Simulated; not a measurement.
**Levels of theory for YCuW2O8 (P-1)**

All numbers come from an electronic-structure code. The values are computed, spin-unpolarised, and not measurements.

Structure: YCuW2O8 (P-1) from a database of computed structures, at its r2SCAN minimum. Space group P-1 (No. 2), triclinic; a = 4.999 Å, b = 6.013 Å, c = 6.038 Å, α = 109.6°, β = 91.9°, γ = 113.1° in the conventional setting, 12.86 Å³ an atom. Y is surrounded by 6 O at 2.27–2.30 Å; Cu is surrounded by 2 O at 1.83 Å; W is surrounded by 6 O at 1.77–2.25 Å; O is surrounded by 1 W at 1.78 Å and 1 Y at 2.27 Å; O is surrounded by 1 W at 1.77 Å and 1 Y at 2.30 Å; O is surrounded by 1 Cu at 1.83 Å and 2 W at 1.87–2.25 Å; O is surrounded by 2 W at 1.96–2.11 Å and 1 Y at 2.28 Å.

```
Y Cu W O
1.0
     4.99880    0.00759   -0.00071
    -2.37210    5.52559   -0.02225
    -0.19745   -2.26962    5.59149
Y Cu W O
1 1 2 8
Direct
  0.00000 0.50000 0.00000
  0.50000 0.50000 0.50000
  0.75624 0.02024 0.32867
  0.24376 0.97976 0.67133
  0.49061 0.76633 0.07167
  0.99330 0.24516 0.21336
  0.45691 0.79573 0.52407
  0.03245 0.19350 0.66850
  0.00670 0.75484 0.78664
  0.50939 0.23367 0.92833
  0.54309 0.20427 0.47593
  0.96755 0.80650 0.33150
```

Band edges at fixed r2SCAN geometry:
```csv
level,k mesh,gap (eV),kind,edges,least direct gap (eV),rough cost
PBE,6×6×6,1.27,indirect,"U₂ → (1/6, -1/2, -1/2)",1.45,3 core-minutes
r2SCAN,6×6×6,1.33,indirect,"U₂ → (1/6, -1/2, -1/2)",1.51,7 core-minutes
HSE06,4×4×4,2.38,indirect,"U₂ → (1/6, -1/2, -1/2)",2.58,40 core-minutes
PBE0,4×4×4,3.14,indirect,"U₂ → (1/6, -1/2, -1/2)",3.34,30 core-minutes
```
PBE: smearing of 0.02 eV; the others have fixed occupations.
Wave cutoffs: 420 eV, 500 eV (r2SCAN).
Points off the special ones are mesh points or PBE's searched band edges, reused at the other levels.
Costs come from shared machines and give only the order; PBE's includes the band path. The runs had 8 threads of Arm Neoverse N1, with other jobs on the host.

The HSE06 gap is indirect, 2.38 eV (U₂ to k = (1/6, -1/2, -1/2)), below the direct gap of 2.58 eV at T₂.

r2SCAN covers 5 % of the step from PBE to HSE06, while HSE06 needs about 5 times r2SCAN's cost (on a coarser mesh). All these functionals give a gap of the same kind, indirect.

Spin-orbit coupling is left out, which matters wherever the heavy atoms make up the band edges.

Coordinates of k points refer to the reciprocal vectors of the primitive cell of the runs.

The meshes of the hybrids are coarse, so their gaps aren't converged to the digits shown.
